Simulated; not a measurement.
# BeS (F-43m): further runs, part 2 of 2

Earlier steps stand in the parts before.

### Step 3. Relaxation of cell and atoms, PBEsol, target pressure 5 GPa, at which the enthalpy is minimised

input.yaml

```yaml
crystal:
  lattice:
    - [0.0, 2.425, 2.425]
    - [2.425, 0.0, 2.425]
    - [2.425, 2.425, 0.0]
  atoms:
    - { symbol: S, position: [0.75, 0.75, 0.75] }
    - { symbol: Be, position: [0.0, 0.0, 0.0] }
kpoints:
  mp_grid: { grid: [9, 9, 9] }
scf:
  occupations: { method: fermi_dirac, width: 0.05 }
hamiltonian:
  xc: pbesol
  pseudopotentials: { kind: all_electron, lapw: { basis_error: 0.001 } }
output:
  forces: true
  stress: true
relax:
  f_tol: 0.005
  max_steps: 60
  cell: { p_target: 5 }
```

Potentials or basis: all-electron LAPW, scalar-relativistic.

Launch:

```bash
$ dft run input.yaml --threads 1 --pin off --max-ram 3072MiB --backend cpu --events-out ev --progress --plain --runs-dir out
```

The program printed:

```text
Warning: RAYON_NUM_THREADS=1 ignored (pool sized by the plan → 1); use --threads N
The last accepted step is kept in <dir> (removed where the run ends without a failure and the disk answers)
LAPW: plane waves up to 7.956 Å⁻¹, error target 1.0e-3 eV per atom; small_component_spin mean_spin; Be in spheres of 0.929 Å, 4 of its electrons in bands, Dirac shells []; S in spheres of 1.108 Å, 14 of its electrons in bands, Dirac shells [] (how accurate: hamiltonian.pseudopotentials.lapw.basis_error, Limitations)
Engine: dft, x86_64-unknown-linux-gnu
Pseudopotentials: kind: all_electron
Pseudopotential: S, LAPW, valence charge 14, lapw/all_electron/scalar/gaussian/S, Koelling and Harmon's equation, gaussian nucleus
Pseudopotential: Be, LAPW, valence charge 4, lapw/all_electron/scalar/gaussian/Be, Koelling and Harmon's equation, gaussian nucleus
Functional definition: PBEsol
  exchange = pbesol_x
  correlation = pbesol_c
Crystal: 2 atoms, lattice volume = 28.521 Å³
Basis set: ecut = 241.16426103588054 eV, 259 PW (Γ), exchange–correlation at level 2
Bands: 13, of which v1, the nominal top of the filled ones, is band 9 counted from 1 (8 counted from 0)
Symmetry: 24 space group operations
Space group: F-43m (ITA 216), of the structure as read, at distance tolerance 3.1e-5 Å
k-points: 35 of 729 (time reversal used)
Non-local potential: S, projectors of the file, none
Non-local potential: Be, projectors of the file, none
Initial density: superposition of atomic densities (chi_scale 0.1, normalization cell, long waves kept (reshape's long-wave potential 0.00 eV rms))
Initial wavefunctions: plane waves of lowest kinetic energy (no species holds an atomic orbital)
Functional: x = pbesol(κ = 0.804, μ = 0.12345679012345678), c = pbesol(β = 0.046)
iter 1 solved again at ethr=3.06e-3 eV; its pass at ethr=1.00e-1 eV (dr2=5.50e-1 eV) is discarded
SCF iter   1: F=—  HF=-11247.397764 eV  |F-HF|=—  |Δ(HF+E_count)|=         —  Δρ=4.18e-2  dr2=5.51e-1  ethr=3.06e-3  ⟨swp⟩=2.0  Hψ=3426  notcnv=0
preconditioner: auto → none  [insulator: Δε(μ)=3.398 eV  Ē_g=12.853 eV  σ=0.050 eV  W_gap=1.00  n_scr=8 (ndim 8)  ℏωp=19.7 eV  f_vac=0.000  D(μ)=0.00/eV (n_scr^D=0)  ε∞_Penn≈3.3]
SCF iter   2: F=—  HF=-11247.238966 eV  |F-HF|=—  |Δ(HF+E_count)|=   1.59e-1  Δρ=1.65e-2  dr2=7.41e-2  ethr=3.06e-3  ⟨swp⟩=2.0  Hψ=1293  notcnv=0
iter 3 solved again at ethr=2.33e-5 eV; its pass at ethr=4.12e-4 eV (dr2=4.19e-3 eV) is discarded
SCF iter   3: F=—  HF=-11247.222353 eV  |F-HF|=—  |Δ(HF+E_count)|=   1.66e-2  Δρ=3.26e-3  dr2=4.21e-3  ethr=2.33e-5  ⟨swp⟩=2.0  Hψ=2243  notcnv=0
SCF iter   4: F=—  HF=-11247.221527 eV  |F-HF|=—  |Δ(HF+E_count)|=         —  Δρ=7.15e-4  dr2=1.21e-4  ethr=2.33e-5  ⟨swp⟩=2.0  Hψ=1192  notcnv=0
the basis was enlarged: its passes take 42.2 KiB over the memory plan, 1 of 1 planned eigensolver slots
SCF iter   5: F=—  HF=-11247.221580 eV  |F-HF|=—  |Δ(HF+E_count)|=   5.35e-5  Δρ=4.47e-5  dr2=4.68e-7  ethr=6.75e-7  ⟨swp⟩=2.0  Hψ=1174  notcnv=0
SCF iter   6: F=-11247.221580 eV  HF=-11247.221580 eV  |F-HF|=3.34e-9  |Δ(HF+E_count)|=   6.77e-8  Δρ=4.15e-6  dr2=3.47e-9  ethr=2.60e-9  ⟨swp⟩=3.0  Hψ=1260  notcnv=0
SCF 1 converged in 6 iterations: F = -11247.221580 eV  dr2 = 3.47e-9
relax step   1: F+E_penalty+E_count = -11247.22157998 eV  Δ(F+E_penalty+E_count) = +0.000e0 eV  max|allowed force component| = 8.327e-17 eV/Å  Δτ_max = 0.0000 Å  P = -0.754 GPa  Ω = 28.521 Å³  (6 SCF iters, accepted)
Crystal: 2 atoms, lattice volume = 27.546 Å³
Basis set: ecut = 246.82280388428313 eV, 259 PW (Γ), exchange–correlation at level 2
Initial density: handed on by an earlier stage of this run
Initial wavefunctions: those handed on with the density
iter 1 solved again at ethr=9.35e-6 eV; its pass at ethr=1.00e-1 eV (dr2=1.68e-3 eV) is discarded
SCF iter   1: F=—  HF=-11247.216282 eV  |F-HF|=—  |Δ(HF+E_count)|=         —  Δρ=1.95e-3  dr2=1.62e-3  ethr=9.35e-6  ⟨swp⟩=3.1  Hψ=2287  notcnv=0
preconditioner: auto → none  [insulator: Δε(μ)=2.937 eV  Ē_g=12.915 eV  σ=0.050 eV  W_gap=1.00  n_scr=8 (ndim 8)  ℏωp=20.0 eV  f_vac=0.002  D(μ)=0.00/eV (n_scr^D=0)  ε∞_Penn≈3.4]
iter 2 solved again at ethr=7.70e-7 eV; its pass at ethr=9.01e-6 eV (dr2=1.39e-4 eV) is discarded
SCF iter   2: F=—  HF=-11247.215826 eV  |F-HF|=—  |Δ(HF+E_count)|=   4.56e-4  Δρ=5.55e-4  dr2=1.38e-4  ethr=7.70e-7  ⟨swp⟩=2.0  Hψ=2045  notcnv=0
SCF iter   3: F=—  HF=-11247.215802 eV  |F-HF|=—  |Δ(HF+E_count)|=   2.47e-5  Δρ=1.56e-4  dr2=8.48e-6  ethr=7.64e-7  ⟨swp⟩=2.0  Hψ=1135  notcnv=0
SCF iter   4: F=—  HF=-11247.215802 eV  |F-HF|=—  |Δ(HF+E_count)|=   8.82e-7  Δρ=4.14e-5  dr2=2.48e-7  ethr=4.71e-8  ⟨swp⟩=2.0  Hψ=1135  notcnv=0
SCF iter   5: F=-11247.215803 eV  HF=-11247.215803 eV  |F-HF|=3.07e-10  |Δ(HF+E_count)|=   2.63e-7  Δρ=1.20e-6  dr2=2.44e-10  ethr=1.38e-9  ⟨swp⟩=2.9  Hψ=1188  notcnv=0
SCF 2 converged in 5 iterations: F = -11247.215803 eV  dr2 = 2.44e-10
relax step   2: F+E_penalty+E_count = -11247.21580267 eV  Δ(F+E_penalty+E_count) = +5.777e-3 eV  max|allowed force component| = 6.476e-17 eV/Å  Δτ_max = 0.0000 Å  P = +2.748 GPa  Ω = 27.546 Å³  (5 SCF iters, accepted)
Crystal: 2 atoms, lattice volume = 26.953 Å³
Basis set: ecut = 250.42628756674972 eV, 259 PW (Γ), exchange–correlation at level 2
iter 1 solved again at ethr=3.64e-6 eV; its pass at ethr=1.00e-1 eV (dr2=6.56e-4 eV) is discarded
SCF iter   1: F=—  HF=-11247.201407 eV  |F-HF|=—  |Δ(HF+E_count)|=         —  Δρ=1.22e-3  dr2=6.17e-4  ethr=3.64e-6  ⟨swp⟩=3.1  Hψ=2289  notcnv=0
preconditioner: auto → none  [insulator: Δε(μ)=2.890 eV  Ē_g=13.048 eV  σ=0.050 eV  W_gap=1.00  n_scr=8 (ndim 8)  ℏωp=20.2 eV  f_vac=0.002  D(μ)=0.00/eV (n_scr^D=0)  ε∞_Penn≈3.4]
iter 2 solved again at ethr=3.00e-7 eV; its pass at ethr=3.43e-6 eV (dr2=5.41e-5 eV) is discarded
SCF iter   2: F=—  HF=-11247.201236 eV  |F-HF|=—  |Δ(HF+E_count)|=   1.71e-4  Δρ=3.53e-4  dr2=5.37e-5  ethr=3.00e-7  ⟨swp⟩=2.0  Hψ=2039  notcnv=0
SCF iter   3: F=—  HF=-11247.201227 eV  |F-HF|=—  |Δ(HF+E_count)|=   9.09e-6  Δρ=9.57e-5  dr2=3.04e-6  ethr=2.98e-7  ⟨swp⟩=2.0  Hψ=1129  notcnv=0
SCF iter   4: F=-11247.201227 eV  HF=-11247.201227 eV  |F-HF|=8.77e-8  |Δ(HF+E_count)|=   3.89e-7  Δρ=2.62e-5  dr2=9.55e-8  ethr=1.69e-8  ⟨swp⟩=2.0  Hψ=1129  notcnv=0
SCF 3 converged in 4 iterations: F = -11247.201227 eV  dr2 = 9.55e-8
relax step   3: F+E_penalty+E_count = -11247.20122720 eV  Δ(F+E_penalty+E_count) = +1.458e-2 eV  max|allowed force component| = 2.891e-17 eV/Å  Δτ_max = 0.0000 Å  P = +5.177 GPa  Ω = 26.953 Å³  (4 SCF iters, accepted)
Crystal: 2 atoms, lattice volume = 26.994 Å³
Basis set: ecut = 250.17297204492363 eV, 259 PW (Γ), exchange–correlation at level 2
iter 1 solved again at ethr=2.23e-8 eV; its pass at ethr=1.00e-1 eV (dr2=4.02e-6 eV) is discarded
SCF iter   1: F=—  HF=-11247.202529 eV  |F-HF|=—  |Δ(HF+E_count)|=         —  Δρ=8.76e-5  dr2=2.85e-6  ethr=2.23e-8  ⟨swp⟩=4.3  Hψ=2291  notcnv=0
preconditioner: auto → none  [insulator: Δε(μ)=2.899 eV  Ē_g=13.043 eV  σ=0.050 eV  W_gap=1.00  n_scr=8 (ndim 8)  ℏωp=20.2 eV  f_vac=0.007  D(μ)=0.00/eV (n_scr^D=0)  ε∞_Penn≈3.4]
iter 2 solved again at ethr=1.11e-9 eV; its pass at ethr=1.58e-8 eV (dr2=2.00e-7 eV) is discarded
SCF iter   2: F=—  HF=-11247.202528 eV  |F-HF|=—  |Δ(HF+E_count)|=   1.05e-6  Δρ=2.32e-5  dr2=1.99e-7  ethr=1.11e-9  ⟨swp⟩=2.0  Hψ=2039  notcnv=0
SCF iter   3: F=-11247.202528 eV  HF=-11247.202528 eV  |F-HF|=4.16e-9  |Δ(HF+E_count)|=   8.78e-8  Δρ=4.48e-6  dr2=8.05e-9  ethr=1.10e-9  ⟨swp⟩=2.0  Hψ=1129  notcnv=0
SCF 4 converged in 3 iterations: F = -11247.202528 eV  dr2 = 8.05e-9
relax step   4: F+E_penalty+E_count = -11247.20252769 eV  Δ(F+E_penalty+E_count) = -1.300e-3 eV  max|allowed force component| = 2.544e-17 eV/Å  Δτ_max = 0.0000 Å  P = +5.001 GPa  Ω = 26.994 Å³  (3 SCF iters, accepted)
iter 1 solved again at ethr=4.42e-11 eV; its pass at ethr=1.00e-1 eV (dr2=7.96e-9 eV) is discarded
SCF iter   1: F=—  HF=-11247.202528 eV  |F-HF|=—  |Δ(HF+E_count)|=         —  Δρ=4.43e-6  dr2=7.89e-9  ethr=4.42e-11  ⟨swp⟩=4.5  Hψ=2524  notcnv=0
iter 2 solved again at ethr=3.78e-12 eV; its pass at ethr=4.38e-11 eV (dr2=6.80e-10 eV) is discarded
SCF iter   2: F=-11247.202528 eV  HF=-11247.202528 eV  |F-HF|=1.01e-9  |Δ(HF+E_count)|=   3.77e-9  Δρ=1.30e-6  dr2=6.74e-10  ethr=3.78e-12  ⟨swp⟩=2.0  Hψ=2039  notcnv=0
SCF 5 converged in 2 iterations: F = -11247.202528 eV  dr2 = 6.74e-10
relax step   5: F+E_penalty+E_count = -11247.20252812 eV  Δ(F+E_penalty+E_count) = -4.322e-7 eV  max|allowed force component| = 2.082e-17 eV/Å  Δτ_max = 0.0000 Å  P = +5.001 GPa  Ω = 26.994 Å³  stress off target by 7.40e-4 GPa  SCF on the basis re-selected at this cell (its energy is not comparable with the rows above)  (2 SCF iters)
basis re-selected at this cell: Δ(F+E_penalty+E_count) = -4.322e-7 eV, ΔP = -0.000 GPa vs the last step (what re-selecting the basis moved, after the strain that the cell walked since its last selection, with what the two solves' SCF thresholds leave and, on support functions, any second-order correction that the steps lacked; it is no measure of the basis error at this ecutwfc). This SCF's stress stands 7.40e-4 GPa from its target on what of the cell is left free (relax.cell.stress_tol is 5.00e-2 GPa) and its largest allowed force component is 2.08e-17 eV/Å (relax.f_tol is 5.00e-3 eV/Å): within both
SCF converged after 2 iterations
Free energy (F): -11247.202528 eV
Harris-Foulkes:  -11247.202528 eV  (|F-HF|=1.01e-9)
Internal energy: -11247.202528 eV  (E = F + TS)
E sigma→0 (E₀):  -11247.202528 eV
Fermi energy:    8.164400 eV
--- Per-component energies (eV) ---
  E_band       = -1419.593585
  E_kinetic    = 11291.770061
  E_xc         = -758.134660
  E_electrostatic = -21780.837929  (all electrons and nuclei)
  E_smearing   = -0.000000  (= −TS)
  E_closure    = 0.000000  (closes the sum)
  E_atoms      = -11236.685828  (free atoms, spherical and without spin; not in F)
  Σ components = -11247.202528   (vs F -11247.202528, Δ=0.00e0)
  Basis errors (estimates in eV, not in F): energy 6.4e-4 per atom: plane waves 5.9e-4 (3.6e-4 summed), levels above the bands 4.5e-44, relativity 5.5e-9, radial functions 5.0e-5, core shells 1.9e-13; eigenvalues (radial functions only) 1.8e-6; not estimated: angular momenta, meshes, grids; target (lapw.basis_error) 1.0e-3; muffin-tin radii Be 0.912 Å, S 1.088 Å
--- Forces (eV/Å), atoms counted from 1 ---
  atom   1  S      0.00000000     0.00000000    -0.00000000
  atom   2  Be    -0.00000000    -0.00000000     0.00000000
  max |Σ_I F_I| component: 4.63e-18 eV/Å
--- Stress (GPa, compression-positive) ---
        5.000740      -0.000000      -0.000000
       -0.000000       5.000740       0.000000
       -0.000000       0.000000       5.000740
  P = ⅓ Tr σ = 5.0007 GPa (50.007 kbar)
--- Relaxed structure (4 steps of the walk, 4 accepted, 1 SCFs on fresh bases) ---
  F+E_penalty+E_count = -11247.20252812 eV   max|allowed force component| = 2.082e-17 eV/Å   (the final SCF, on the basis selected at the relaxed cell)
  cell:  # Å, volume = 26.9944 Å³
    - [-1.5739529685680451e-34, 2.380937653561385, 2.380937653561385]
    - [2.380937653561385, 1.3273066154564859e-33, 2.380937653561385]
    - [2.380937653561385, 2.380937653561385, 1.3687065142279112e-33]
  atoms:
    - { symbol: S, position: [0.75, 0.75, 0.75] }
    - { symbol: Be, position: [3.0278795517428196e-34, -3.3091579800467972e-34, -2.77969270323931e-34] }
```

It took 8.8 s on 1 thread of Intel Xeon Platinum 8488C (Sapphire Rapids), shared host; peak memory 0.27 GiB.

Results:

```
Free energy                                            : -11247.2025 eV
Relaxed volume                                         : 13.50 Å³/atom
Relaxed cell                                           : a = 3.367 Å, b = 3.367 Å, c = 3.367 Å, α = 60.00°, β = 60.00°, γ = 60.00°
Space group after relaxing (to 0.05 Å)                 : F-43m (No. 216)
Energy change on relaxing (the enthalpy is what falls) : +9.5 meV/atom
Ionic steps                                            : 5
Pressure after relaxing                                : 5.0 GPa
Band gap on the k mesh                                 : 2.90 eV
```

Step by step:
| step | energy change (eV) | largest force (eV/Å) | volume (Å³) |
| --- | --- | --- | --- |
| 1 | 0.0000 | 0.0000 | 28.52 |
| 2 | 0.0058 | 0.0000 | 27.55 |
| 3 | 0.0204 | 0.0000 | 26.95 |
| 4 | 0.0191 | 0.0000 | 26.99 |
| 5 | 0.0191 | 0.0000 | 26.99 |

Final structure:
```
S Be
1.0
     0.00000    2.38094    2.38094
     2.38094    0.00000    2.38094
     2.38094    2.38094    0.00000
S Be
1 1
Direct
  0.75000 0.75000 0.75000
  0.00000 0.00000 0.00000
```

Caveat: an odd mesh through Γ misses points on the zone boundary, where band edges often lie.

### Step 4. Relaxation of cell and atoms, PBEsol, target pressure 10 GPa, at which the enthalpy is minimised

input.yaml: that of step 3 with these lines changed.

```diff
@@ -21,2 +21,2 @@
   max_steps: 60
-  cell: { p_target: 5 }
+  cell: { p_target: 10 }
```

Potentials or basis: all-electron LAPW, scalar-relativistic.

Launch:

```bash
$ dft run input.yaml --threads 1 --pin off --max-ram 3072MiB --backend cpu --events-out ev --progress --plain --runs-dir out
```

The program printed:

```text
Warning: RAYON_NUM_THREADS=1 ignored (pool sized by the plan → 1); use --threads N
[... 1 set-up line as earlier in the session ...]
LAPW: plane waves up to 7.956 Å⁻¹, error target 1.0e-3 eV per atom; small_component_spin mean_spin; Be in spheres of 0.929 Å, 4 of its electrons in bands, Dirac shells []; S in spheres of 1.108 Å, 14 of its electrons in bands, Dirac shells [] (how accurate: hamiltonian.pseudopotentials.lapw.basis_error, Limitations)
[... 7 set-up lines as earlier in the session ...]
Crystal: 2 atoms, lattice volume = 28.521 Å³
Basis set: ecut = 241.16426103588054 eV, 259 PW (Γ), exchange–correlation at level 2
Bands: 13, of which v1, the nominal top of the filled ones, is band 9 counted from 1 (8 counted from 0)
[... 2 set-up lines as earlier in the session ...]
k-points: 35 of 729 (time reversal used)
[... 73 lines left out ...]
  E_atoms      = -11236.685828  (free atoms, spherical and without spin; not in F)
  Σ components = -11247.153402   (vs F -11247.153402, Δ=0.00e0)
  Basis errors (estimates in eV, not in F): energy 6.7e-4 per atom: plane waves 6.1e-4 (3.7e-4 summed), levels above the bands 1.4e-47, relativity 4.3e-9, radial functions 5.4e-5, core shells 2.0e-13; eigenvalues (radial functions only) 1.9e-6; not estimated: angular momenta, meshes, grids; target (lapw.basis_error) 1.0e-3; muffin-tin radii Be 0.900 Å, S 1.073 Å
--- Forces (eV/Å), atoms counted from 1 ---
  atom   1  S      0.00000000     0.00000000    -0.00000000
  atom   2  Be    -0.00000000    -0.00000000     0.00000000
  max |Σ_I F_I| component: 1.85e-17 eV/Å
--- Stress (GPa, compression-positive) ---
        9.981076      -0.000000      -0.000000
       -0.000000       9.981076       0.000000
       -0.000000       0.000000       9.981076
  P = ⅓ Tr σ = 9.9811 GPa (99.811 kbar)
--- Relaxed structure (4 steps of the walk, 4 accepted, 1 SCFs on fresh bases) ---
  F+E_penalty+E_count = -11247.15340187 eV   max|allowed force component| = 2.313e-17 eV/Å   (the final SCF, on the basis selected at the relaxed cell)
  cell:  # Å, volume = 25.9330 Å³
    - [-1.318427513511734e-33, 2.349311921215379, 2.349311921215379]
    - [2.349311921215379, 3.388422401875567e-33, 2.349311921215379]
    - [2.349311921215379, 2.349311921215379, 3.764206089301617e-33]
  atoms:
    - { symbol: S, position: [0.7499999999999999, 0.7499999999999999, 0.7499999999999999] }
    - { symbol: Be, position: [4.97614631249537e-34, -4.223312872034723e-34, -5.307062110500051e-34] }
```

It took 9.3 s on 1 thread of Intel Xeon Platinum 8488C (Sapphire Rapids), shared host; peak memory 0.28 GiB.

What came out:

| Quantity | Value |
| --- | --- |
| Free energy | -11247.1534 eV |
| Relaxed volume | 12.97 Å³/atom |
| Relaxed cell | a = 3.322 Å, b = 3.322 Å, c = 3.322 Å, α = 60.00°, β = 60.00°, γ = 60.00° |
| Space group after relaxing (to 0.05 Å) | F-43m (No. 216) |
| Energy change on relaxing (the enthalpy is what falls) | +34.1 meV/atom |
| Ionic steps | 5 |
| Pressure after relaxing | 10.0 GPa |
| Band gap on the k mesh | 2.80 eV |

Step by step:
```tsv
step	energy change (eV)	largest force (eV/Å)	volume (Å³)
1	0.0000	0.0000	28.52
2	0.0288	0.0000	26.72
3	0.0747	0.0000	25.83
4	0.0682	0.0000	25.93
5	0.0682	0.0000	25.93
```

Final structure:
```
S Be
1.0
     0.00000    2.34931    2.34931
     2.34931    0.00000    2.34931
     2.34931    2.34931    0.00000
S Be
1 1
Direct
  0.75000 0.75000 0.75000
  0.00000 0.00000 0.00000
```

Caveat: an odd mesh through Γ misses points on the zone boundary, where band edges often lie.

### Step 5. Relaxation of cell and atoms, PBEsol, target pressure 20 GPa, at which the enthalpy is minimised

input.yaml: that of step 4 with these lines changed.

```diff
@@ -21,2 +21,2 @@
   max_steps: 60
-  cell: { p_target: 10 }
+  cell: { p_target: 20 }
```

Launch:

```bash
$ dft run input.yaml --threads 1 --pin off --max-ram 3072MiB --backend cpu --events-out ev --progress --plain --runs-dir out
```

It took 8.9 s on 1 thread of Intel Xeon Platinum 8488C (Sapphire Rapids), shared host; peak memory 0.28 GiB.

It converged, with:

```
Free energy                                            : -11246.9996 eV
Relaxed volume                                         : 12.13 Å³/atom
Relaxed cell                                           : a = 3.249 Å, b = 3.249 Å, c = 3.249 Å, α = 60.00°, β = 60.00°, γ = 60.00°
Space group after relaxing (to 0.05 Å)                 : F-43m (No. 216)
Energy change on relaxing (the enthalpy is what falls) : +111.0 meV/atom
Ionic steps                                            : 5
Pressure after relaxing                                : 20.0 GPa
Band gap on the k mesh                                 : 2.62 eV
```

Step by step:
| step | energy change (eV) | largest force (eV/Å) | volume (Å³) |
| --- | --- | --- | --- |
| 1 | 0.0000 | 0.0000 | 28.52 |
| 2 | 0.1309 | 0.0000 | 25.11 |
| 3 | 0.2452 | 0.0000 | 24.08 |
| 4 | 0.2220 | 0.0000 | 24.26 |
| 5 | 0.2220 | 0.0000 | 24.26 |

Final structure:
```cif
data_structure
_symmetry_space_group_name_H-M 'P 1'
_symmetry_Int_Tables_number 1
_cell_length_a 3.2494
_cell_length_b 3.2494
_cell_length_c 3.2494
_cell_angle_alpha 60.000
_cell_angle_beta 60.000
_cell_angle_gamma 60.000
_cell_volume 24.26
loop_
_atom_site_label
_atom_site_type_symbol
_atom_site_fract_x
_atom_site_fract_y
_atom_site_fract_z
_atom_site_occupancy
S1 S 0.75000 0.75000 0.75000 1
Be1 Be 0.00000 0.00000 0.00000 1
```

Caveat: an odd mesh through Γ misses points on the zone boundary, where band edges often lie.

### Step 6. Relaxation of cell and atoms, PBEsol, target pressure 30 GPa, at which the enthalpy is minimised

input.yaml: that of step 5 with these lines changed.

```diff
@@ -21,2 +21,2 @@
   max_steps: 60
-  cell: { p_target: 20 }
+  cell: { p_target: 30 }
```

Potentials or basis: all-electron LAPW, scalar-relativistic.

Launch:

```bash
$ dft run input.yaml --threads 1 --pin off --max-ram 3072MiB --backend cpu --events-out ev --progress --plain --runs-dir out
```

Wall time 10 s (1 thread of Intel Xeon Platinum 8488C (Sapphire Rapids), shared host); peak memory 0.28 GiB.

Results (log left out):

| Item | Value |
| --- | --- |
| Free energy | -11246.7987 eV |
| Relaxed volume | 11.48 Å³/atom |
| Relaxed cell | a = 3.190 Å, b = 3.190 Å, c = 3.190 Å, α = 60.00°, β = 60.00°, γ = 60.00° |
| Space group after relaxing (to 0.05 Å) | F-43m (No. 216) |
| Energy change on relaxing (the enthalpy is what falls) | +211.4 meV/atom |
| Ionic steps | 6 |
| Pressure after relaxing | 30.0 GPa |
| Band gap on the k mesh | 2.45 eV |

Step by step:
| step | energy change (eV) | largest force (eV/Å) | volume (Å³) |
| --- | --- | --- | --- |
| 1 | 0.0000 | 0.0000 | 28.52 |
| 2 | 0.1876 | 0.0000 | 24.55 |
| 3 | 0.5048 | 0.0000 | 22.55 |
| 4 | 0.4204 | 0.0000 | 22.97 |
| 5 | 0.4229 | 0.0000 | 22.96 |
| 6 | 0.4229 | 0.0000 | 22.96 |

Final structure:
```
S Be
1.0
     0.00000    2.25588    2.25588
     2.25588    0.00000    2.25588
     2.25588    2.25588    0.00000
S Be
1 1
Direct
  0.75000 0.75000 0.75000
  0.00000 0.00000 0.00000
```

Caveat: the volume moved by over 15 %; an odd mesh through Γ misses points on the zone boundary, where band edges often lie.

### Step 7. The runs side by side

```tsv
cell	gap on the mesh (eV)	pressure (GPa)
relaxed	3.01	0.0
relaxed to 5 GPa	2.90	5.0
relaxed to 10 GPa	2.80	10.0
relaxed to 20 GPa	2.62	20.0
relaxed to 30 GPa	2.45	30.0
```

Alike in all rows: task relaxation of cell and atoms; level PBEsol; potentials or basis all-electron LAPW, scalar-relativistic; no spin polarisation; k mesh 9 × 9 × 9; smearing fermi-dirac 0.05 eV; basis error allowed 0.001 eV/atom.

Caveats: an odd mesh through Γ misses points on the zone boundary, where band edges often lie; the volume moved by over 15 % (some runs).

Compare energies only between runs with the same functional and basis.
